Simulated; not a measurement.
**NiO2 under changes of volume**

One of the cells (10.348 Å³/atom); the others are scaled copies at fixed shape and fractional positions:

```
Ni O
1.0
     2.43770   -1.40705    0.00000
     2.43770    1.40705    0.00000
    -1.60732    0.00000    4.52531
Ni O
1 2
Direct
  0.00000 0.00000 0.00000
  0.26200 0.26200 0.76900
  0.73800 0.73800 0.23100
```

| Property | Result |
| --- | --- |
| Program | unnamed code |
| Functional | r2SCAN |
| Potentials or basis | built-in PAW |
| Cutoff | 500 eV (not typed: the program's choice for these potentials) |
| k mesh | 11 × 11 × 6 |
| Occupations | fermi-dirac, width 0.05 eV |
| Spin | collinear spin, ferromagnetic start |
| Starting moments | [1.0, 0.0, 0.0] μB |

```csv
volume (Å³/atom),energy over the lowest point (meV/atom),pressure (GPa),gap on the mesh (eV),largest force (eV/Å)
9.727,0.00,-8.0,1.22,1.619
9.934,12.93,-11.9,1.19,1.839
10.141,30.61,-15.4,1.17,2.041
10.348,52.47,-18.4,1.14,2.226
10.555,?,?,?,?
10.762,106.84,-23.5,1.10,2.549
10.969,138.51,-25.5,1.08,2.689
```

Problem. What does the run at 10.555 Å³/atom give?

Solution. Energy over the lowest point 78.02 meV/atom; pressure -21.1 GPa; gap on the mesh 1.12 eV; largest force 2.395 eV/Å.

Worked out: A Birch-Murnaghan fit of order 3 (a polynomial in V^(-2/3)) to the other rows has no minimum within the range. It gives 78.03 meV/atom at 10.555 Å³/atom, against the run's 78.02, and -dE/dV = -21.1 GPa, against -21.1. A straight line through the other rows of the gap, of slope -1.16 eV per unit of ln V, gives 1.12 eV, against the run's 1.12.

Energies are extrapolated to zero smearing.

Caveats: the magnetic or orbital state may not be the lowest; odd divisions of the mesh miss points on the zone boundary, where band edges often lie, so the gap on the mesh can be too wide; the PAW data sets come from PBE, with cores solved anew for the run's functional, which leaves a small shift of forces and pressure; forces of over 1 eV/Å show positions far from the minimum, so gaps and moduli don't describe the material at rest; the starting moments weren't kept.

A mesh can miss the band edges.

Timing: 7 timed runs behind this (r2SCAN single point; inputs of 3 atoms) took 20 to 30 s of wall time each (median 25 s), on 2 threads of Intel Xeon 6975P-C (Granite Rapids). Launch command: `dft run input.yaml --threads 2 --pin off --max-ram 5632MiB --backend cpu --events-out ev --progress --plain --runs-dir out`. The hosts were shared, so the times are rough. The program was a development build.
